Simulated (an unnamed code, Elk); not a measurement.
**Where the states of Si2Mo lie**

```
CELL_PARAMETERS angstrom
-1.60000 1.60000 3.93050
1.60000 -1.60000 3.93050
1.60000 1.60000 -3.93050
ATOMIC_POSITIONS crystal
Si 0.33300 0.33300 0.00000
Si 0.66700 0.66700 0.00000
Mo 0.00000 0.00000 0.00000
```

The conventional cell has a = 3.200 Å, b = 3.200 Å, c = 7.861 Å, α = 90.00°, β = 90.00°, γ = 90.00°. Around Si (atom 1) lie 5 Si at 2.61 to 2.63 Å and 5 Mo at 2.62 Å. Mo (atom 3) has 10 Si at 2.62 Å as nearest neighbours.

The cell is COD entry 1010282, as deposited and not checked against the literature; nothing was relaxed. It is an old determination, and later ones may differ.

Computed with Elk 11.2.3 with local patches, DFT, PBE, all-electron APW+lo, Dirac cores, scalar-relativistic bands.

Numerical set-up: a Γ-centred 14×14×14 k mesh, Fermi–Dirac smearing of 0.0272 eV, R·Kmax = 8 on the mean sphere radius, lmax = 10, no spin polarisation; local orbitals for empty d or f shells were added to the species files; the unnamed code's LAPW agrees with Elk's plain run of this crystal in finding no gap (where the two part, Elk's levels and gaps are left out).

Q: Which of the resolved shells contributes most within 0.3 eV of the Fermi level?

A: Mo d, with 54 % of all states there; Si p follows with 13 %.

Q: Where is the centre of the filled Mo d states between -15 eV and the top of the filled states?

A: -2.95 eV from the Fermi level.

Q: Tabulate the density of states.

A: States per eV and cell, averaged over 0.6 eV, from -9.6 to 5.9 eV, with energies (bin centres) from the Fermi level; empty bins are left out. The partial columns, the largest 4 alone, are parts inside the muffin-tin spheres by angular momentum, or the part between the spheres (interstitial), summed over atoms of an element.
```
E (eV)  total  interstitial  Mo d  Si p  Si s
  -9.4   0.74          0.33  0.06  0.05  0.26
  -8.8   0.96          0.42  0.08  0.08  0.32
  -8.2   0.86          0.38  0.09  0.08  0.27
  -7.6   0.66          0.29  0.08  0.08  0.18
  -7.1   0.51          0.22  0.08  0.08  0.11
  -6.5   0.61          0.29  0.09  0.13  0.06
  -5.9   1.25          0.62  0.17  0.34  0.03
  -5.3   1.15          0.55  0.18  0.29  0.05
  -4.8   0.76          0.34  0.14  0.15  0.08
  -4.2   1.16          0.49  0.28  0.20  0.10
  -3.6   1.58          0.63  0.48  0.25  0.09
  -3.0   2.21          0.81  0.83  0.33  0.08
  -2.4   3.92          1.37  1.60  0.61  0.07
  -1.9   2.74          0.97  1.06  0.45  0.04
  -1.3   1.19          0.35  0.60  0.15  0.02
  -0.7   0.89          0.20  0.58  0.06  0.01
  -0.1   0.32          0.07  0.20  0.03  0.00
   0.5   0.56          0.15  0.26  0.07  0.05
   1.0   0.96          0.25  0.46  0.13  0.07
   1.6   1.82          0.42  0.97  0.20  0.13
   2.2   2.41          0.50  1.30  0.24  0.22
   2.8   1.57          0.41  0.63  0.23  0.16
   3.3   1.89          0.57  0.71  0.24  0.12
   3.9   1.97          0.61  0.69  0.28  0.10
   4.5   1.89          0.63  0.52  0.33  0.10
   5.1   1.66          0.58  0.39  0.33  0.08
   5.7   1.67          0.58  0.40  0.33  0.08
```

Wall time with 3 atoms in the input: unnamed code, 2.1 min on one thread of Intel Xeon Platinum 8375C (Ice Lake). Time covers all that its run computed. The hosts were shared, and the unnamed code was a development build.
